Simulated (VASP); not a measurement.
# Mn (P6_3/mmc) in VASP: a series of runs, part 2 of 2

VASP 6.6.1. Earlier steps stand in the parts before.

## (3) Relaxation of cell and atoms, PBE (Mn -> Fe on all its sites, in the parent's cell)

Contents of INCAR:

```
SYSTEM = Fe
ALGO = Normal ; EDIFF = 1E-6
EDIFFG = -0.01 ; ENCUT = 600
GGA = PE ; IBRION = 2
ISIF = 3 ; ISMEAR = 0
LASPH = .TRUE. ; LCHARG = .FALSE.
LREAL = .FALSE. ; LWAVE = .FALSE.
NELM = 100 ; NSW = 80
PREC = Accurate ; SIGMA = 0.1
```

Contents of KPOINTS:

```
k-points
0
G
  18 18 12
  0 0 0
```

Contents of POSCAR:

```
Fe
1.0
    2.4576278266      0.0000000000      0.0000000000
   -1.2288139133      2.1283681309      0.0000000000
    0.0000000000      0.0000000000      3.8954768915
Fe
2
Direct
    0.6666666667      0.3333333333      0.7500000000
    0.3333333333      0.6666666667      0.2500000000
```

Potentials or basis: VASP PAW PBE potentials, release 64 (Fe).

On the command line:

```sh
> cat potpaw_PBE.64/Fe/POTCAR > POTCAR
> mpirun -np 1 vasp_std > vasp.out
```

OUTCAR:

```text
SYSTEM = Fe
   EDIFF = 1E-6
   EDIFFG = -0.01
   ENCUT = 600
   GGA = PE
   IBRION = 2
   ISIF = 3
   ISMEAR = 0
   LASPH = .TRUE.
   LREAL = .FALSE.
   NELM = 100
   NSW = 80
   PREC = Accurate

 ion  position               nearest neighbor table
   1  0.667  0.333  0.750-   2 2.41   2 2.41   2 2.41   2 2.41   2 2.41   2 2.41
   2  0.333  0.667  0.250-   1 2.41   1 2.41   1 2.41   1 2.41   1 2.41   1 2.41

  LATTYP: Found a hexagonal cell.
 ALAT       =     2.4576278266
 C/A-ratio  =     1.5850556579

  Lattice vectors:

 A1 = (   2.4576278266,   0.0000000000,   0.0000000000)
 A2 = (  -1.2288139133,   2.1283681309,   0.0000000000)
 A3 = (   0.0000000000,   0.0000000000,   3.8954768915)

Analysis of symmetry for initial positions (statically):
=====================================================================
 Subroutine PRICEL returns:
 Original cell was already a primitive cell.

 Routine SETGRP: Setting up the symmetry group for a
 hexagonal supercell.

 Subroutine GETGRP returns: Found 24 space group operations
 (whereof 12 operations were pure point group operations)
 out of a pool of 24 trial point group operations.

The static configuration has the point symmetry D_3d.
 The point group associated with its full space group is D_6h.

Analysis of symmetry for dynamics (positions and initial velocities):
=====================================================================
 Subroutine PRICEL returns:
 Original cell was already a primitive cell.

 Routine SETGRP: Setting up the symmetry group for a
 hexagonal supercell.

 Subroutine GETGRP returns: Found 24 space group operations
 (whereof 12 operations were pure point group operations)
 out of a pool of 24 trial point group operations.

The dynamic configuration has the point symmetry D_3d.
 The point group associated with its full space group is D_6h.

 Subroutine INISYM returns: Found 24 space group operations
 (whereof 12 operations are pure point group operations),
 and found     1 'primitive' translations

----------------------------------------------------------------------------------------

                                     Primitive cell

  volume of cell :      20.3762

  direct lattice vectors                    reciprocal lattice vectors
     2.457627827  0.000000000  0.000000000     0.406896435  0.234921766  0.000000000
    -1.228813913  2.128368131  0.000000000     0.000000000  0.469843532  0.000000000
     0.000000000  0.000000000  3.895476891     0.000000000  0.000000000  0.256707979

  length of vectors
     2.457627827  2.457627827  3.895476891     0.469843532  0.469843532  0.256707979

  position of ions in fractional coordinates (direct lattice)
     0.666666667  0.333333333  0.750000000
     0.333333333  0.666666667  0.250000000

  ion indices of the primitive-cell ions
   primitive index   ion index
                 1           1
                 2           2

----------------------------------------------------------------------------------------

 KPOINTS: k-points

Automatic generation of k-mesh.
 Grid dimensions read from file:
 generate k-points for:   18   18   12

 Generating k-lattice:

[... 55 lines left out ...]
   ISPIN  =      1    spin polarized calculation?
   LNONCOLLINEAR =      F non collinear calculations
   LSORBIT =      F    spin-orbit coupling
   LASPH  =      T    aspherical Exc in radial PAW
   ENCUT  =  600.0 eV  44.10 Ry    6.64 a.u.   4.91  4.91  7.78*2*pi/ulx,y,z
   NELM   =    100;   NELMIN=  2; NELMDL= -5     # of ELM steps
   EDIFF  = 0.1E-05   stopping-criterion for ELM
   LREAL  =      F    real-space projection
   EDIFFG = -.1E-01   stopping-criterion for IOM
   NSW    =     80    number of steps for IOM
   IBRION =      2    ionic relax: 0-MD 1-quasi-New 2-CG
   NFREE  =      1    steps in history (QN), initial steepest desc. (CG)
   ISIF   =      3    stress and relaxation
   ISYM   =      2    0-nonsym 1-usesym 2-fastsym
   POTIM  = 0.5000    time-step for ionic-motion
   TEBEG  =    0.0;   TEEND  =   0.0 temperature during run
   PSTRESS=    0.0 pullay stress
   NELECT =      16.0000    total number of electrons
   NUPDOWN=      -1.0000    fix difference up-down
   EMIN   =  10.00;   EMAX   =-10.00  energy-range for DOS
   EFERMI =   0.00;   METHOD = LEGACY
   ISMEAR =     0;   SIGMA  =   0.10  broadening in eV -4-tet -1-fermi 0-gaus
   EFERMI_NEDOS =   21; number of points for ismear=-14 and -15
   IALGO  =     38    algorithm
   IMIX   =      4    mixing-type and parameters
     AMIX     =   0.40;   BMIX     =  1.00
     AMIX_MAG =   1.60;   BMIX_MAG =  1.00
  volume/ion in A,a.u.               =      10.19        68.75
  Fermi-wavevector in a.u.,A,eV,Ry     =   1.510336  2.854122 31.036464  2.281116
  Thomas-Fermi vector in A             =   2.620540
   LORBIT       =      0    0 simple, 1 ext, 2 COOP (PROOUT), +10 PAW based schemes
   GGA     = PE    functional components
   LHFCALC =     F    Hartree Fock is set to
   AEXX    =    0.0000 exact exchange contribution
   IVDW    =     0    specifies the selected vdW correction
   LEPSILON=     F    determine dielectric tensor
   LRPA    =     F    only Hartree local field effects (RPA)
 conjugate gradient relaxation of ions
 non-spin polarized calculation
 Gauss-broadening in eV      SIGMA  =   0.10
  energy-cutoff  :      600.00
  volume of cell :       20.38
 maximum number of plane-waves:       699
 NGX is ok and might be reduce to    20
   NGX =  9   NGY =  9   NGZ = 15

--------------------------------------- Ionic step        1  -------------------------------------------

 number of electron      15.9999995 magnetization

 Free energy of the ion-electron system (eV)
  ---------------------------------------------------
  ext. energy  EPLUGINS =         0.00000000
  ---------------------------------------------------
  free energy    TOTEN  =       -16.31166827 eV

  energy without entropy =      -16.29796879  energy(sigma->0) =      -16.30481853

------------------------ aborting loop because EDIFF is reached ----------------------------------------

  FORCE on cell =-STRESS in cart. coord.  units (eV):
  Direction    XX          YY          ZZ          XY          YZ          ZX
  --------------------------------------------------------------------------------------
  -------------------------------------------------------------------------------------
  Total       -0.0096911     -0.0096911     -0.1552653      0.0000000     -0.0000000      0.0000000
  in kB       -0.7620095     -0.7620095    -12.2084766      0.0000000     -0.0000000      0.0000000
  external PRESSURE =      -4.5774986 kB  Pullay stress =       0.0000000 kB
[... 131 lines left out ...]
--------------------------------------- Ionic step        5  -------------------------------------------

 number of electron      15.9999994 magnetization

 Free energy of the ion-electron system (eV)
  ---------------------------------------------------
  ext. energy  EPLUGINS =         0.00000000
  ---------------------------------------------------
  free energy    TOTEN  =       -16.31184113 eV

  energy without entropy =      -16.29813324  energy(sigma->0) =      -16.30498719

 E-fermi :   6.9133     XC(G=0): -13.8023

 val. band max:        6.8974649261   @ k =   0.1111   0.0556   0.3333
 cond. band min:       6.9133025668   @ k =   0.4444   0.1111   0.4167
 fundamental gap:      0.0158376408
 Fermi energy:         6.9132899507

 k-point     1 :       0.0000    0.0000    0.0000
  band No.  band energies     occupation
      1      -1.9990      2.00000
      2       1.9854      2.00000
      3       5.2697      2.00000
      4       5.2697      2.00000
      5       5.3979      2.00000
      6       5.7357      2.00000
      7       5.7357      2.00000
      8       6.0758      2.00000
      9       6.0758      2.00000
     10       7.4682      0.00000
     11       7.6325      0.00000
     12       7.6325      0.00000
[... 331 lines left out ...]
 k-point    24 :       0.3889    0.1111    0.0000
  band No.  band energies     occupation
      1       2.5087      2.00000
      2       2.7287      2.00000
      3       2.8613      2.00000
      4       4.4580      2.00000
      5       4.9080      2.00000
      6       5.3732      2.00000
      7       5.8454      2.00000
      8       7.5913      0.00000
      9       7.7787      0.00000
     10       7.9214      0.00000
     11       9.4268      0.00000
     12      12.9557      0.00000

 [... further k-points ...]

------------------------ aborting loop because EDIFF is reached ----------------------------------------

  FORCE on cell =-STRESS in cart. coord.  units (eV):
  Direction    XX          YY          ZZ          XY          YZ          ZX
  --------------------------------------------------------------------------------------
  -------------------------------------------------------------------------------------
  Total       -0.0005833     -0.0005833      0.0014011     -0.0000000     -0.0000000     -0.0000000
  in kB       -0.0459312     -0.0459312      0.1103399     -0.0000000     -0.0000000     -0.0000000
  external PRESSURE =       0.0061592 kB  Pullay stress =       0.0000000 kB
[... 17 lines left out ...]
  FREE ENERGIE OF THE ION-ELECTRON SYSTEM (eV)
  ---------------------------------------------------
  free  energy   TOTEN  =       -16.3118411282 eV

  energy  without entropy=      -16.2981332422  energy(sigma->0) =      -16.30498719

 reached required accuracy - stopping structural energy minimisation
```

CONTCAR:

```text
Fe
   1.00000000000000
     2.4585240465993423    0.0000000000000000    0.0000000000000000
    -1.2292620232996712    2.1291442801868286    0.0000000000000000
     0.0000000000000000   -0.0000000000000000    3.8866760792440145
  Fe
     2
Direct
     0.6666666667000030    0.3333333332999970    0.7500000000000000
     0.3333333332999970    0.6666666667000030    0.2500000000000000

  0.00000000E+00  0.00000000E+00  0.00000000E+00
  0.00000000E+00  0.00000000E+00  0.00000000E+00
```

It took 83 s on 1 thread of Intel Xeon Platinum 8559C (Emerald Rapids), shared host; peak memory 0.2 GiB.

Results:

* Free energy: -16.3118 eV
* Relaxed volume: 10.17 Å³/atom
* Relaxed cell: a = 2.459 Å, b = 2.459 Å, c = 3.887 Å, α = 90.00°, β = 90.00°, γ = 120.00°
* Space group after relaxing (to 0.05 Å): P6_3/mmc (No. 194)
* Energy gained by relaxing: 0.1 meV/atom
* Ionic steps: 5
* Pressure after relaxing: 0.0 GPa
* Band gap on the k mesh: none (metal or under the smearing width)

The path:
| step | energy change (eV) | largest force (eV/Å) | pressure (GPa) | volume (Å³) |
| --- | --- | --- | --- | --- |
| 1 | 0.0000 | 0.0000 | -0.46 | 20.38 |
| 2 | 0.0000 | 0.0000 | 0.76 | 20.29 |
| 3 | -0.0002 | 0.0000 | 0.19 | 20.33 |
| 4 | -0.0002 | 0.0000 | -0.10 | 20.35 |
| 5 | -0.0002 | 0.0000 | 0.00 | 20.35 |

Final structure:
```xyz
2
Lattice="2.4585 0.0000 0.0000 -1.2293 2.1291 0.0000 0.0000 0.0000 3.8867" Properties=species:S:1:pos:R:3 pbc="T T T"
Fe    1.2293    0.7097    2.9150
Fe    0.0000    1.4194    0.9717
```

Caveat: the run has no spin polarisation.
